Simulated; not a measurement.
Runs of the program on LaGe3Ir. It takes space group I4mm (No. 107, tetragonal). The conventional cell has a = 4.447 Å, b = 4.447 Å, c = 10.104 Å, α = 90.00°, β = 90.00°, γ = 90.00°. Ir (site symmetry 4mm) is surrounded by 5 Ge at 2.41 to 2.46 Å. Around La (site symmetry 4mm) lie 12 Ge at 3.24 to 3.47 Å and 5 Ir at 3.43 to 3.54 Å. Around Ge (site symmetry 4mm) lie 1 Ir at 2.41 Å and 4 Ge at 2.74 Å. Around Ge (site symmetry 2mm) lie 2 Ir at 2.46 Å and 2 Ge at 2.74 Å. The cell is a database's computed one.

```tsv
level	U	hubbard projectors	double counting	gap on the mesh (eV)	pressure (GPa)	largest force (eV/Å)
PBEsol+U	Ir d U = 4 eV, La f U = 4 eV	ortho-atomic (the default)	fll (the default)	none	(c)	0.13
PBEsol+U	Ir d U = 5 eV, La f U = 5 eV	ortho-atomic (the default)	fll (the default)	none	-1.8	0.16
PBEsol+U	Ir d U = 6 eV, La f U = 6 eV	ortho-atomic (the default)	fll (the default)	none	(b)	0.19
PBEsol+U	Ir d U = 2 eV, La f U = 2 eV	ortho-atomic (the default)	fll (the default)	none	(a)	0.07
PBEsol	-	-	-	none	-2.4	0.04
```

Alike in all rows: task band structure; potentials or basis built-in PAW; no spin polarisation; cell as given; k mesh 8 × 8 × 8; cutoff (eV) 420; smearing fermi-dirac 0.05 eV.

**Question.** Fill in the values left out.

**Answer.** (a) -2.2; (b) -1.6; (c) -1.9.

Caveats: spin-orbit coupling is left out, which moves the levels of the heavy elements; the PAW data sets come from PBE, with cores solved anew for the run's functional, which leaves a small shift of forces and pressure; the magnetic or orbital state may not be the lowest (some runs); U without spin polarisation on a metal has little footing (some runs); the U is typed as a test and isn't derived for this compound (some runs).

A k mesh can miss the band edges, and the runs leave out spin-orbit coupling on Ge, Ir, La.

A gap of «none» marks a metal or a gap under the smearing width.

Wall-clock times with 5 atoms in the input: PBEsol+U band structure (4 runs), 72 to 96 s each; PBEsol band structure, 80 s. They ran on one thread of Intel Xeon at 2.3 GHz. Launch command: `dft run input.yaml --threads 1 --pin off --max-ram 3584MiB --backend cpu --events-out ev --progress --plain --runs-dir out`. Each time covers all that its run computed. The hosts were shared, so the times are rough. The program was a development build.
